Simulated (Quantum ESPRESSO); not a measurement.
**SrTe: single point with PBE**

Crystal: SrTe.

```
Te Sr
1.0
     4.08792    0.00000    0.00000
     0.00000    4.08792    0.00000
     0.00000    0.00000    4.08792
Te Sr
1 1
Cartesian
  2.0440 2.0440 2.0440
  0.0000 0.0000 0.0000
```

The cell comes from a database or a generator and needn't be the stable form of this composition.

```
Program             : Quantum ESPRESSO 7.5
Task                : single point
Functional          : PBE
Potentials or basis : SSSP 1.3 efficiency PBE
Cutoff              : 748 eV
Density cutoff      : 5987 eV
k mesh              : 7 × 7 × 7
Occupations         : fermi-dirac, width 0.05 eV
Spin                : no spin polarisation
```

- Pressure: -0.1 GPa
- Band gap on the k mesh: 0.84 eV, direct

Levels at points of the mesh, in eV from the valence-band top:
```csv
k point,band 4,band 5,band 6,band 7,band 8,band 9,band 10,band 11,band 12,band 13
"(0.00, 0.00, 0.00)",-17.79,-10.91,-0.58,-0.58,-0.58,1.03,1.03,1.82,4.76,4.76
```

It took 22 s on 1 thread of Intel(R) Xeon(R) Platinum 8488C (Sapphire Rapids), with other jobs on the host, peak memory 0.3 GiB.

Caveat: spin-orbit coupling is left out, which moves the levels of the heavy elements; an odd mesh through Γ misses points on the zone boundary, where band edges often lie.
